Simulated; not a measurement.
# Se (P3_121): a series of runs, part 2 of 2

The steps go on from the part before.

## (4) Relaxation of cell and atoms, PBE, target pressure 30 GPa, at which the enthalpy is minimised

input.yaml reads:

```yaml
crystal:
  lattice:
    - [4.3662, 0.0, 0.0]
    - [-2.1831, 3.781240118, 0.0]
    - [0.0, 0.0, 4.9536]
  atoms:
    - { symbol: Se, position: [0.7746, 0.7746, 0.0] }
    - { symbol: Se, position: [0.0, 0.2254, 0.6666666667] }
    - { symbol: Se, position: [0.2254, 0.0, 0.3333333333] }
hamiltonian:
  xc: pbe
  pseudopotentials: { kind: paw }
kpoints:
  mp_grid: { grid: [7, 7, 6] }
scf:
  occupations: { method: fermi_dirac, width: 0.05 }
output:
  forces: true
  stress: true
  eigenvalues: true
relax:
  f_tol: 0.01
  max_steps: 40
  cell: { stress_tol: 0.05, p_target: 30.0 }
```

Potentials or basis: built-in PAW.

Launch:

```bash
dft run input.yaml --threads 2 --pin off --max-ram 5632MiB --backend cpu --events-out ev --progress --plain --runs-dir out
```

Standard output:

```text
Warning: RAYON_NUM_THREADS=2 ignored (pool sized by the plan → 2); use --threads N
Engine: dft, x86_64-unknown-linux-gnu
Pseudopotentials: kind: paw
Pseudopotential: Se, paw, valence charge 16, recommended cutoff 420 eV (normal), Se.paw
Functional definition: PBE
  parameter kappa = 0.804
  parameter beta = 0.06672455060314922
  exchange = pbe_x(kappa = kappa, mu = beta*pi^2/3)
  correlation = pbe_c(beta = beta)
Crystal: 3 atoms, lattice volume = 81.782 Å³
Basis set: ecut = 420 eV, 1583 PW (Γ), exchange–correlation on 60×60×72 points (8 copies of the dense FFT grid, shifted against one another)
Bands: 29, of which v1, the nominal top of the filled ones, is band 24 counted from 1 (23 counted from 0)
Symmetry: 6 space group operations
Space group: P3121 (ITA 152), of the structure as read, at distance tolerance 4.3e-5 Å
k-points: 40 of 294 (time reversal used)
Non-local potential: Se, projectors of the file, l = 0: 2, l = 1: 2, l = 2: 3, l = 3: 1
PAW form: soft (Blöchl's): semilocal exchange-correlation on the pseudo side does not see the compensation charge
[... 181 lines left out ...]
  E_closure    = 0.000000  (closes the sum)
  Σ components = -16405.464358   (vs F -16405.464358, Δ=0.00e0)
--- Forces (eV/Å), atoms counted from 1 ---
  atom   1  Se     0.00049221     0.00085254    -0.00000000
  atom   2  Se     0.00049221    -0.00085254     0.00000000
  atom   3  Se    -0.00098442     0.00000000     0.00000000
  max |Σ_I F_I| component: 2.31e-18 eV/Å
--- Stress (GPa, compression-positive) ---
       29.987565      -0.000000      -0.000000
        0.000000      29.987565      -0.000000
       -0.000000      -0.000000      30.031895
  P = ⅓ Tr σ = 30.0023 GPa (300.023 kbar)
--- Band table (eV; the first three rows and the last of 40) ---
  k-point 0: bands = ["-34.2725", "-34.2725", "-34.2566", "-34.2566", "-34.2455", "-34.2151", "-34.1970", "-34.1970", "-34.1966", "-34.1515", "-34.1432", "-34.1432", "-34.1395", "-34.1395", "-34.1343", "-3.7807", "1.0111", "1.0111", "12.1139", "12.4503", "12.4503", "12.8442", "12.8442", "13.1674", "16.6142", "16.6142", "18.1965", "20.4618", "20.4618"]
  k-point 1: bands = ["-34.2745", "-34.2680", "-34.2613", "-34.2508", "-34.2465", "-34.2184", "-34.1981", "-34.1966", "-34.1965", "-34.1511", "-34.1442", "-34.1440", "-34.1426", "-34.1350", "-34.1332", "-3.6437", "-0.4155", "2.6272", "11.0134", "12.0837", "12.3046", "13.0824", "13.3494", "14.0101", "16.2602", "16.2615", "17.8677", "19.4613", "21.9381"]
  k-point 2: bands = ["-34.2746", "-34.2647", "-34.2615", "-34.2495", "-34.2440", "-34.2265", "-34.1997", "-34.1966", "-34.1964", "-34.1497", "-34.1461", "-34.1456", "-34.1434", "-34.1314", "-34.1310", "-3.2336", "-1.6106", "4.3120", "9.2457", "12.0461", "12.1369", "13.6382", "13.8302", "14.9342", "15.5211", "15.6250", "17.0991", "18.9112", "21.6811"]
  k-point 39: bands = ["-34.2744", "-34.2585", "-34.2557", "-34.2543", "-34.2342", "-34.2316", "-34.2002", "-34.2000", "-34.1875", "-34.1514", "-34.1485", "-34.1464", "-34.1416", "-34.1410", "-34.1253", "0.0993", "0.2966", "1.5656", "6.6252", "6.7121", "7.3339", "12.9539", "13.2868", "14.6432", "15.0015", "15.4616", "15.6049", "22.2172", "23.3031"]
--- Relaxed structure (12 steps of the walk, 11 accepted, 1 SCFs on fresh bases) ---
  F+E_penalty+E_count = -16405.46435787 eV   max|allowed force component| = 9.844e-4 eV/Å   (the final SCF, on the basis selected at the relaxed cell)
  cell:  # Å, volume = 51.7223 Å³
    - [3.3685015230985504, 2.3267474477681303e-33, -9.288583534497657e-17]
    - [-1.6842507615492752, 2.9172078916899196, 4.644291767248829e-17]
    - [-1.0538208830678761e-16, -2.4899015114145396e-33, 5.263493186766592]
  atoms:
    - { symbol: Se, position: [0.6887141022181524, 0.6887141022181525, -4.852372724477044e-18] }
    - { symbol: Se, position: [-3.465477783908139e-17, 0.31128589778184756, 0.6666666666666666] }
    - { symbol: Se, position: [0.3112858977818476, -1.6821604941104804e-18, 0.3333333333333333] }
```

Wall time 37 s (2 threads of Intel Xeon 6975P-C (Granite Rapids), shared host); peak memory 0.42 GiB.

What came out:

| Quantity | Value |
| --- | --- |
| Free energy | -16405.4644 eV |
| Relaxed volume | 17.24 Å³/atom |
| Relaxed cell | a = 3.369 Å, b = 3.369 Å, c = 5.263 Å, α = 90.00°, β = 90.00°, γ = 120.00° |
| Space group after relaxing (to 0.05 Å) | P3_121 (No. 152) |
| Energy change on relaxing (the enthalpy is what falls) | +578.4 meV/atom |
| Ionic steps | 12 |
| Pressure after relaxing | 30.0 GPa |
| Band gap on the k mesh | none (metal or under the smearing width) |

Step by step:
```tsv
step	energy change (eV)	largest force (eV/Å)	volume (Å³)
1	0.0000	0.4013	81.78
2	0.2846	0.9946	70.71
3	0.8703	1.4065	61.60
4	1.6240	1.3022	54.72
5	1.8455	0.6825	52.07
6	1.5991	0.3428	52.67
7	1.5782	0.1986	52.66
8	1.8140	0.1355	51.35
9	1.6960	0.0197	51.93
10	1.7330	0.0054	51.72
11	1.7334	0.0008	51.72
12	1.7351	0.0010	51.72
```

Final structure:
```
Se
1.0
     3.36850    0.00000    0.00000
    -1.68425    2.91721    0.00000
     0.00000    0.00000    5.26349
Se
3
Direct
  0.68871 0.68871 0.00000
  0.00000 0.31129 0.66667
  0.31129 0.00000 0.33333
```

Caveat: the volume moved by over 15 %; the plane-wave basis is chosen anew once the cell has moved, so the energies of steps on either side of that aren't comparable.

## (5) The runs side by side

```csv
cell,target pressure (GPa),gap on the mesh (eV),pressure (GPa)
relaxed to 10 GPa,10,0.68,10.0
relaxed to 20 GPa,20,0.30,20.0
relaxed to 30 GPa,30,none,30.0
```

Alike in all rows: task relaxation of cell and atoms; level PBE; potentials or basis built-in PAW; no spin polarisation; k mesh 7 × 7 × 6; cutoff (eV) 420; smearing fermi-dirac 0.05 eV.

Caveats: the volume moved by over 15 %; the plane-wave basis is chosen anew once the cell has moved, so the energies of steps on either side of that aren't comparable; odd divisions of the mesh miss points on the zone boundary, where band edges often lie, so the gap on the mesh can be too wide (some runs).

Total energies depend on the potentials used, so only differences within one code and one set of settings carry meaning.
